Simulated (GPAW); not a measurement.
Runs of GPAW 26.7.0 on HfN. It takes space group Fm-3m (No. 225, cubic). Conventional cell: a = 4.512 Å, b = 4.512 Å, c = 4.512 Å, α = 90.00°, β = 90.00°, γ = 90.00°. Hf (site symmetry m-3m) is surrounded by 6 N at 2.26 Å. N (site symmetry m-3m) has 6 Hf at 2.26 Å as nearest neighbours. 

```tsv
task	level	potentials or basis	cell	k mesh	cutoff (eV)	maxiter	exx fraction	convergence	mesh quality	gap on the mesh (eV)	pressure (GPa)
single point	PBEsol	PAW data sets generated in the run's folder for this functional, pw	atoms moved at random, drawn with an rms of 0.05 Å	10 × 10 × 10	800	150	-	-	not flagged	none	0.3
single point	PBEsol	PAW data sets generated in the run's folder for this functional, pw	as given	10 × 10 × 10	800	150	-	-	not flagged	none	-1.6
hybrid scf	r2SCANh	GPAW PAW data sets (gpaw-data 1.2.1), pw	as given	4 × 4 × 4	650	40	0.1	-	coarse	none	-
single point	r2SCAN	GPAW PAW data sets (gpaw-data 1.2.1), pw	as given	8 × 8 × 8	650	120	-	default	not flagged	none	(a)
```

Alike in all rows: no spin polarisation; smearing fermi-dirac 0.05 eV.

Estimate the missing entries.

(a) 0.5.

Caveats: some runs use coarse meshes; the PAW data sets were made with another functional, which shifts forces and pressure a little (some runs); exact exchange converges slowly with the k mesh, and this mesh is small (some runs); the scaled meta-GGA exchange is a class typed in the script (some runs); the cutoff is short for stress and forces, so pressures can be off by a GPa or more (some runs).

A k mesh can miss the band edges, and the runs leave out spin-orbit coupling on Hf.

A gap of «none» marks a metal or a gap under the smearing width.

Run times: 4 timed runs behind this (inputs of 2 atoms) took 20 s to 18 min of wall time each, on one thread of Arm Neoverse V2. Among them: r2SCAN single point, 20 s; PBEsol single point (2 runs), 23 s to 3.2 min each. This isn't a like-for-like benchmark. The hosts were shared with other jobs.
